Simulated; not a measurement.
Runs of the program on MgGeP2. Symmetry: I-42d, No. 122, tetragonal system. Conventional cell: a = 5.759 Å, b = 5.759 Å, c = 10.624 Å, α = 90.00°, β = 90.00°, γ = 90.00°. Ge (site symmetry -4) is surrounded by 4 P at 2.33 Å. P (site symmetry 2) is surrounded by 2 Ge at 2.33 Å and 2 Mg at 2.54 Å. Around Mg (site symmetry -4) lie 4 P at 2.54 Å. The cell comes from a database or a generator and needn't be the stable form of this composition.

```tsv
task	level	cell	k mesh	cutoff (eV)	smearing	points for each segment of the path	gap on the mesh (eV)	pressure (GPa)	relaxed volume (Å³/atom)	largest force (eV/Å)
relaxation of cell and atoms	PBEsol+D3(BJ)	relaxed	5 × 5 × 5	420	fermi-dirac 0.05 eV	-	(c)	0.0	21.32	-
single point	PBEsol	as given	7 × 7 × 7	420	gaussian 0.02 eV	-	1.35	-0.2	-	0.03
band structure	PBEsol	as given	5 × 5 × 5	420	fermi-dirac 0.05 eV	10	1.35	-0.2	-	0.03
relaxation of cell and atoms	PBEsol	relaxed	5 × 5 × 5	420	fermi-dirac 0.05 eV	-	1.30	0.0	21.93	-
relaxation of cell and atoms	PBEsol+D4	relaxed	5 × 5 × 5	420	fermi-dirac 0.05 eV	-	1.25	0.0	21.56	-
band structure	LDA	as given	5 × 5 × 5	420	fermi-dirac 0.05 eV	10	(a)	-1.9	-	0.02
band structure	r2SCAN	as given	5 × 5 × 5	500	fermi-dirac 0.05 eV	10	1.74	0.1	-	(b)
band structure	BLYP	as given	5 × 5 × 5	420	fermi-dirac 0.05 eV	10	1.63	4.5	-	0.40
```

Alike in all rows: potentials or basis built-in PAW; no spin polarisation.

Q: Estimate the missing entries.

A: (a) 1.33; (b) 0.01; (c) 1.20.

Caveats: the PAW data sets come from PBE, with cores solved anew for the run's functional, which leaves a small shift of forces and pressure; odd divisions of the mesh miss points on the zone boundary, where band edges often lie, so the gap on the mesh can be too wide (some runs); the plane-wave basis is chosen anew once the cell has moved, so the energies of steps on either side of that aren't comparable (some runs); the potentials were made for another functional, which shifts forces and pressure (some runs).

A k mesh can miss the band edges, and the runs leave out spin-orbit coupling on Ge.

Not every run made on this cell is shown here.

Cost: 8 timed runs behind this (inputs of 8 atoms) needed 5.8 to 46 s of wall time each (median 13 s), on 4 threads of various AMD EPYC, Arm Neoverse and Intel Xeon processors. For example: PBEsol single point, 5.8 s; PBEsol band structure, 6.8 s; LDA band structure, 12 s; PBEsol cell relaxation, 14 s; PBEsol+D3(BJ) cell relaxation, 29 s; r2SCAN band structure, 46 s. Launch command: `dft run input.yaml --threads 4 --pin off --max-ram 11264MiB --backend cpu --events-out ev --progress --plain --runs-dir out`. This isn't a like-for-like benchmark. The hosts were shared, and the program was a development build.
